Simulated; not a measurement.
## Notes on a calculation: RbH

**What was measured.** A measured cell of cubic RbH (space group Fm-3m) at 298 K, from the Crystallography Open Database (2011, doi:10.1021/ja2067687), has a = 6.026 Å and 27.35 Å³/atom.

The computed numbers are results of PBE, scalar-relativistic (no spin polarisation) in a plane-wave PAW code at 420 eV, 10×10×10 k-mesh, Gaussian smearing of 0.05 eV; PAW files: the program's generated set soft_2.

The chain of runs began from a cell as deposited in COD, expanded in volume.

Starting cell, 2 % over the database's volume:

```yaml
crystal:
  lattice:
    - [0.00000, 3.02853, 3.02853]
    - [3.02853, 0.00000, 3.02853]
    - [3.02853, 3.02853, 0.00000]
  atoms:
    - { symbol: Rb, position: [0.00000, 0.00000, 0.00000] }
    - { symbol: H, position: [0.50000, 0.50000, 0.50000] }
```

The runs in order:

```tsv
run	level	k-mesh	kind	V (Å³/atom)	P (GPa)	E − E(final) (meV/atom)	gap on the mesh (eV)
1	PBE	10×10×10	fixed cell	27.78	0.0	0.0	2.92
2	PBE	10×10×10	fixed cell	27.67	0.0	0.0	2.92
```

The final structure (symmetry read at 0.01 Å). It takes space group Fm-3m (No. 225, cubic). The conventional cell has a = 6.049 Å, b = 6.049 Å, c = 6.049 Å, α = 90.00°, β = 90.00°, γ = 90.00°. Rb (site symmetry m-3m) has 6 H at 3.02 Å as nearest neighbours. H (site symmetry m-3m) has 6 Rb at 3.02 Å as nearest neighbours. (Shells end 15 % past the nearest neighbour.)

At the final geometry the gap, band path included, is 2.92 eV. The equation of state gives B0 = 11.4 GPa and B0′ = 3.6. Against the elements' standard states, run alike and uncorrected, the formation energy is -0.16 eV/atom. 

**Why it comes out so.**

Within 0.6 eV of the edges the projected states are 89 % H 1s at the top of the valence band and 94 % Rb 5s at the bottom of the conduction band. 

Bader charges against formal ones: Rb +0.75 (+1), H −0.75 (−1). The cations give up 75 % of the formal charge; Bader charges stay under formal ones because the anions' density reaches into the cations' basins.

**Comparison.** The computed cell (6.049 Å, 27.67 Å³/atom) differs from the database's by +1.2 % in volume, about +0.4 % in length. PBE usually overestimates volumes by a few per cent. The static lattice also lacks zero-point motion and thermal expansion, roughly 3.9 to 9.8 % in volume at 298 K by Grüneisen's rule, γ·3k_BT/(B0·V0) with γ of 1 to 2.5, so its own overestimate is larger than the figure.

Semilocal functionals underestimate band gaps, commonly by a third or more.

Run times: 7 of the runs behind this (PBE single point; inputs of 2 atoms) needed 0.47 to 4.9 s of wall time each (median 0.6 s), on 2 threads of Intel Xeon 6975P-C (Granite Rapids). Launch command: `dft run input.yaml --threads 2 --pin off --max-ram 2662MiB --backend cpu --events-out ev --progress --plain --runs-dir out`. The hosts were shared with other jobs. The program was a development build.
